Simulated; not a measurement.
Runs of the program on InBi. Symmetry: P4/nmm, No. 129, tetragonal system. Conventional cell: a = 4.959 Å, b = 4.959 Å, c = 4.840 Å, α = 90.00°, β = 90.00°, γ = 90.00°. Bi (site symmetry 4mm) is surrounded by 4 In at 3.12 Å. In (site symmetry -4m2) has 4 Bi at 3.12 Å and 4 In at 3.51 Å as nearest neighbours.

| task | level | cell | k mesh | cutoff (eV) | gap on the mesh (eV) | pressure (GPa) | V0 of scaled cells (Å³/atom) | B0 (GPa) | largest force (eV/Å) |
| --- | --- | --- | --- | --- | --- | --- | --- | --- | --- |
| equation of state | PBE | as given | 6 × 6 × 6 | 420 | - | - | 31.01 | 43 | - |
| single point | PBE | as given | 6 × 6 × 6 | 500 | none | 2.0 | - | - | 0.12 |
| equation of state | r2SCAN | as given | 6 × 6 × 6 | 500 | - | - | (a) | (c) | - |
| relaxation of cell and atoms | LDA | relaxed | 6 × 6 × 6 | 420 | - | 0.0 | - | - | - |
| equation of state | PBEsol | as given | 6 × 6 × 6 | 420 | - | - | 29.25 | 51 | - |
| single point | PBE | as given | 10 × 10 × 10 | 420 | none | 2.0 | - | - | (b) |

Alike in all rows: potentials or basis built-in PAW; no spin polarisation; smearing fermi-dirac 0.05 eV.

Fill in the values left out.

(a) 30.26; (b) 0.14; (c) 48.

Caveats: spin-orbit coupling is left out, which moves the levels of the heavy elements; the cell was scaled at fixed shape and fractional positions, which overstates the stiffness of a crystal with free parameters, most of all of layers and chains (some runs); the PAW data sets were made with another functional, which shifts forces and pressure a little (some runs); the plane-wave basis is chosen anew once the cell has moved, so the energies of steps on either side of that aren't comparable (some runs); the PAW data sets come from PBE, with cores solved anew for the run's functional, which leaves a small shift of forces and pressure (some runs).

A k mesh can miss the band edges, and the runs leave out spin-orbit coupling on Bi, In.

A gap of «none» marks a metal or a gap under the smearing width.

Wall times with 4 atoms in the input: PBE single point (2 runs), 3 to 7.4 s each; LDA cell relaxation, 11 s; PBE equation of state, 16 s; PBEsol equation of state, 18 s; r2SCAN equation of state, 39 s. They ran on 2 threads of Intel Xeon Platinum 8581C (Emerald Rapids). This isn't a like-for-like benchmark. The hosts were shared with other jobs. The program was a development build.
